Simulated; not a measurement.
# AlGaN2 (P3m1): further runs

One crystal, AlGaN2, is run at these levels: LDA, r2SCAN; tasks: band structure, single point, equation of state.

Program: an electronic-structure code. These are calculated values, not measurements. Logs are shortened: lines on timing, memory, paths and dates and some standing lists are left out, and cuts for length are marked.

## 1. The structure

The structure is trigonal, space group P3m1 (No. 156). Conventional cell: a = 3.145 Å, b = 3.145 Å, c = 5.097 Å, α = 90.00°, β = 90.00°, γ = 120.00°. Ga (site symmetry 3m) is surrounded by 4 N at 1.93 to 1.96 Å. Al (site symmetry 3m) has 4 N at 1.89 to 1.90 Å as nearest neighbours. Around N (site symmetry 3m) lie 1 Al at 1.89 Å and 3 Ga at 1.93 Å. N (site symmetry 3m) is surrounded by 3 Al at 1.90 Å and 1 Ga at 1.96 Å.

The cell comes from a database or a generator and needn't be the stable form of this composition.

## 2. Band structure, LDA

The input, input.yaml:

```yaml
crystal:
  lattice:
    - [3.1452826441, 0.0, 0.0]
    - [-1.572641322, 2.7238946718, 0.0]
    - [0.0, 0.0, 5.09689373]
  atoms:
    - { symbol: Ga, position: [0.6666666667, 0.3333333333, 0.49717421] }
    - { symbol: Al, position: [0.0, 0.0, 0.99926377] }
    - { symbol: "N", position: [0.0, 0.0, 0.62815839] }
    - { symbol: "N", position: [0.6666666667, 0.3333333333, 0.11180364] }
hamiltonian:
  xc: lda
  pseudopotentials: { kind: paw }
kpoints:
  mp_grid: { grid: [10, 10, 5] }
  band_path:
    path:
      - [[0.0, 0.0, 0.0], [0.5, 0.0, 0.0], [0.3333333333, 0.3333333333, 0.0], [0.0, 0.0, 0.0], [0.0, 0.0, 0.5], [0.5, 0.0, 0.5], [0.3333333333, 0.3333333333, 0.5], [0.0, 0.0, 0.5]]
      - [[0.5, 0.0, 0.5], [0.5, 0.0, 0.0]]
      - [[0.3333333333, 0.3333333333, 0.0], [0.3333333333, 0.3333333333, 0.5]]
    npoints: 14
scf:
  occupations: { method: fermi_dirac, width: 0.05 }
  n_extra_bands: 10
output:
  forces: true
  stress: true
  eigenvalues: true
  fatbands: true
```

Potentials or basis: built-in PAW.

Launch:

```console
> dft run input.yaml --threads 2 --pin off --max-ram 5632MiB --backend cpu --events-out ev --progress --plain --runs-dir out
```

The program printed:

```text
Warning: RAYON_NUM_THREADS=2 ignored (pool sized by the plan → 2); use --threads N
scf.n_extra_bands = 10 over 13 filled bands (N_el = 26.0): the run solves 23 bands
Engine: dft, aarch64-unknown-linux-gnu
Pseudopotentials: kind: paw
Pseudopotential: Ga, paw, valence charge 13, recommended cutoff 420 eV (normal), Ga.paw
Pseudopotential: Al, paw, valence charge 3, recommended cutoff 420 eV (normal), Al.paw
Pseudopotential: N, paw, valence charge 5, recommended cutoff 420 eV (normal), N.paw
Functional definition: SPW92
  exchange = slater_x
  correlation = pw_c
Crystal: 4 atoms, lattice volume = 43.667 Å³
Basis set: ecut = 420 eV, 845 PW (Γ)
Bands: 23, of which v1, the nominal top of the filled ones, is band 13 counted from 1 (12 counted from 0)
Symmetry: 6 space group operations
Space group: P3m1 (ITA 156), of the structure as read, at distance tolerance 3.5e-5 Å
k-points: 58 of 500 (time reversal used)
Non-local potential: Ga, projectors of the file, l = 0: 2, l = 1: 2, l = 2: 3, l = 3: 1
Non-local potential: Al, projectors of the file, l = 0: 2, l = 1: 2, l = 2: 1
Non-local potential: N, projectors of the file, l = 0: 2, l = 1: 2, l = 2: 1
PAW form: soft (Blöchl's): semilocal exchange-correlation on the pseudo side does not see the compensation charge
PAW frozen core: Ga, regenerated for the run's functional, and the local potential with it (the file was generated under x = pbe(κ = 0.804, μ = 0.2195149727645171), c = pbe(β = 0.06672455060314922))
PAW frozen core: Al, regenerated for the run's functional, and the local potential with it (the file was generated under x = pbe(κ = 0.804, μ = 0.2195149727645171), c = pbe(β = 0.06672455060314922))
PAW frozen core: N, regenerated for the run's functional, and the local potential with it (the file was generated under x = pbe(κ = 0.804, μ = 0.2195149727645171), c = pbe(β = 0.06672455060314922))
PAW one-centre angular grid: Ga, 590 points (default); XC on 64 Gauss nodes
PAW one-centre angular grid: Al, 110 points (default); XC on 64 Gauss nodes
PAW one-centre angular grid: N, 110 points (default); XC on 64 Gauss nodes
Initial density: superposition of atomic densities (neutral atoms: chi_scale 0, normalization atom), corrected by the library's trained network
Initial wavefunctions: pseudopotential atomic-orbital guess
Functional: x = slater, c = lda
SCF iter   1: F=—  HF=-4971.923126 eV  |F-HF|=—  |Δ(HF+E_count)|=         —  Δρ=1.18e-2  dr2=6.48e-2  ethr=1.77e-3  ⟨swp⟩=5.2  Hψ=6323  notcnv=0  defer=8
preconditioner: auto → none  [insulator: Δε(μ)=2.816 eV  Ē_g=18.918 eV  σ=0.050 eV  W_gap=1.00  n_scr=10 (ndim 8)  ℏωp=28.7 eV  f_vac=0.000  D(μ)=0.00/eV (n_scr^D=0)  ε∞_Penn≈3.3]
SCF iter   2: F=—  HF=-4971.906320 eV  |F-HF|=—  |Δ(HF+E_count)|=   1.68e-2  Δρ=4.23e-3  dr2=9.17e-3  ethr=2.49e-4  ⟨swp⟩=2.0  Hψ=2224  notcnv=0  defer=132
SCF iter   3: F=—  HF=-4971.903648 eV  |F-HF|=—  |Δ(HF+E_count)|=   2.67e-3  Δρ=9.31e-4  dr2=2.57e-4  ethr=3.53e-5  ⟨swp⟩=2.4  Hψ=1959  notcnv=0  defer=132
SCF iter   4: F=—  HF=-4971.903502 eV  |F-HF|=—  |Δ(HF+E_count)|=   1.45e-4  Δρ=3.04e-4  dr2=3.30e-5  ethr=9.87e-7  ⟨swp⟩=2.4  Hψ=1909  notcnv=0  defer=132
SCF iter   5: F=—  HF=-4971.903491 eV  |F-HF|=—  |Δ(HF+E_count)|=   1.11e-5  Δρ=4.83e-5  dr2=2.39e-6  ethr=1.27e-7  ⟨swp⟩=2.4  Hψ=1954  notcnv=0  defer=132
SCF iter   6: F=—  HF=-4971.903490 eV  |F-HF|=—  |Δ(HF+E_count)|=   7.14e-7  Δρ=2.10e-5  dr2=2.31e-7  ethr=9.21e-9  ⟨swp⟩=2.9  Hψ=1902  notcnv=0  defer=132
SCF iter   7: F=-4971.903490 eV  HF=-4971.903490 eV  |F-HF|=8.28e-9  |Δ(HF+E_count)|=   7.48e-8  Δρ=3.82e-6  dr2=9.82e-9  ethr=3.85e-10  ⟨swp⟩=7.8  Hψ=5577  notcnv=0
SCF 1 converged in 7 iterations: F = -4971.903490 eV  dr2 = 9.82e-9
NSCF: frozen V_eff on 129 k-points
SCF converged after 7 iterations
Free energy (F): -4971.903490 eV
Harris-Foulkes:  -4971.903490 eV  (|F-HF|=8.28e-9)
Internal energy: -4971.903490 eV  (E = F + TS)
E sigma→0 (E₀):  -4971.903490 eV
Fermi energy:    9.691246 eV
--- Per-component energies (eV) ---
  E_band       = -6.885544
  E_kinetic    = 405.447449
  E_local      = -2562.307523  (includes V_loc(G=0)·N_el)
  E_nonlocal   = 535.043489
  E_hartree    = 1161.127203
  E_xc         = -228.286800
  E_vxc        = -241.622033  (∫ρ·V_xc dr)
  E_paw        = -2597.055134  (= ΣΔE_a)
  E_vpaw       = -465.698616  (= ΣTr[D̂ρ^β])
  E_aug_tail   = 0.000123  (compensation charges beyond the density's cutoff)
  E_ewald      = -1687.816583
  E_core_change = 1.944285  (= ΣΔE_core)
  E_smearing   = -0.000000  (= −TS)
  E_closure    = -0.000000  (closes the sum)
  Σ components = -4971.903490   (vs F -4971.903490, Δ=0.00e0)
--- Forces (eV/Å), atoms counted from 1 ---
  atom   1  Ga     0.00000000    -0.00000000     0.01277656
  atom   2  Al     0.00000000     0.00000000     0.02488637
  atom   3  N     -0.00000000     0.00000000    -0.17767063
  atom   4  N      0.00000000     0.00000000     0.13997864
  max |Σ_I F_I| component: 2.91e-5 eV/Å
--- Stress (GPa, compression-positive) ---
       -5.065836       0.000000      -0.000000
        0.000000      -5.065836      -0.000000
        0.000000      -0.000000      -4.846868
  P = ⅓ Tr σ = -4.9928 GPa (-49.928 kbar)
--- Band table (eV; the first three rows and the last of 58) ---
  k-point 0: bands = ["-7.3172", "-6.1097", "-5.0901", "-5.0901", "-4.8211", "-4.8211", "-3.8886", "1.5553", "7.1067", "7.1067", "8.0864", "8.2054", "8.2054", "11.0967", "13.6722", "17.7780", "18.5832", "18.5832", "19.9120", "20.2925", "20.2925", "22.7676", "23.0730"]
  k-point 1: bands = ["-7.1949", "-6.1470", "-5.0902", "-5.0902", "-4.8215", "-4.8215", "-4.1886", "2.1628", "7.1665", "7.1665", "7.2006", "8.1412", "8.1412", "11.8154", "13.7641", "17.5303", "18.5566", "18.5566", "19.0032", "19.9719", "19.9719", "23.4206", "23.5539"]
  k-point 2: bands = ["-6.9183", "-6.2717", "-5.0903", "-5.0903", "-4.8223", "-4.8223", "-4.6346", "3.5255", "5.6153", "7.2845", "7.2845", "8.0150", "8.0150", "12.8536", "13.8518", "17.0958", "17.8833", "18.6059", "18.6059", "19.4262", "19.4262", "24.4689", "24.7963"]
  k-point 57: bands = ["-6.3037", "-5.4608", "-4.9932", "-4.9038", "-4.8409", "-4.0191", "-3.0374", "2.0986", "3.1665", "3.9760", "4.6778", "6.6862", "6.9985", "14.3784", "14.9179", "15.5860", "16.1981", "17.8806", "19.1684", "20.8585", "22.3794", "22.9406", "23.6542"]
```

Wall time 13 s (2 threads of Arm Neoverse N1, shared host); peak memory 0.35 GiB.

What came out:

| Item | Value |
| --- | --- |
| Free energy | -4971.9035 eV |
| Pressure | -5.0 GPa |
| Largest force | 0.178 eV/Å |
| Band gap on the k mesh | 2.89 eV, direct |
| Band gap along the path | 2.89 eV, direct |

Forces in eV/Å, atoms in the order of the input:
```
Ga   0.000  0.000  0.013
Al   0.000  0.000  0.025
N    0.000  0.000 -0.178
N    0.000  0.000  0.140
```

Levels at the corners of the path, in eV from the valence-band top:
| point | band 11 | band 12 | band 13 | band 14 | band 15 | band 16 |
| --- | --- | --- | --- | --- | --- | --- |
| Γ | -0.12 | 0.00 | 0.00 | 2.89 | 5.47 | 9.57 |
| M | -2.46 | -2.11 | -0.86 | 5.11 | 5.76 | 6.69 |
| K | -2.92 | -2.67 | -2.63 | 4.87 | 8.12 | 8.20 |
| Γ | -0.12 | 0.00 | 0.00 | 2.89 | 5.47 | 9.57 |
| A | -0.90 | -0.22 | -0.22 | 4.86 | 5.63 | 8.81 |
| L | -1.84 | -1.64 | -1.43 | 4.44 | 4.99 | 7.63 |
| H | -3.97 | -1.30 | -1.11 | 6.45 | 6.84 | 7.16 |
| A | -0.90 | -0.22 | -0.22 | 4.86 | 5.63 | 8.81 |
| L | -1.84 | -1.64 | -1.43 | 4.44 | 4.99 | 7.63 |
| M | -2.46 | -2.11 | -0.86 | 5.11 | 5.76 | 6.69 |
| K | -2.92 | -2.67 | -2.63 | 4.87 | 8.12 | 8.20 |
| H | -3.97 | -1.30 | -1.11 | 6.45 | 6.84 | 7.16 |

Caveat: the pressure holds a Pulay correction of +0.7 GPa for the finite cutoff; the PAW data sets come from PBE, with cores solved anew for the run's functional, which leaves a small shift of forces and pressure.

## 3. Single point, LDA, 10.26 Å³/atom (volume scaled by 0.94)

The input, input.yaml:

```yaml
crystal:
  lattice:
    - [3.0810751861, 0.0, 0.0]
    - [-1.540537593, 2.6682893821, 0.0]
    - [0.0, 0.0, 4.9928462955]
  atoms:
    - { symbol: Ga, position: [0.6666666667, 0.3333333333, 0.49717421] }
    - { symbol: Al, position: [0.0, 0.0, 0.99926377] }
    - { symbol: "N", position: [0.0, 0.0, 0.62815839] }
    - { symbol: "N", position: [0.6666666667, 0.3333333333, 0.11180364] }
hamiltonian:
  xc: lda
  pseudopotentials: { kind: paw }
kpoints:
  mp_grid: { grid: [10, 10, 5] }
scf:
  occupations: { method: fermi_dirac, width: 0.05 }
output:
  forces: true
  stress: true
  eigenvalues: true
```

Potentials or basis: built-in PAW.

Launch:

```console
> dft run input.yaml --threads 2 --pin off --max-ram 5632MiB --backend cpu --events-out ev --progress --plain --runs-dir out
```

It took 3.6 s on 2 threads of Arm Neoverse N1, shared host; peak memory 0.33 GiB.

Results (log left out):

* Free energy: -4971.8833 eV
* Pressure: 8.2 GPa
* Largest force: 0.172 eV/Å
* Band gap on the k mesh: 3.35 eV, direct

Caveat: odd divisions of the mesh miss points on the zone boundary, where band edges often lie, so the gap on the mesh can be too wide; the pressure holds a Pulay correction of +0.7 GPa for the finite cutoff; the PAW data sets come from PBE, with cores solved anew for the run's functional, which leaves a small shift of forces and pressure.

(Continued in part 2 of 2.)
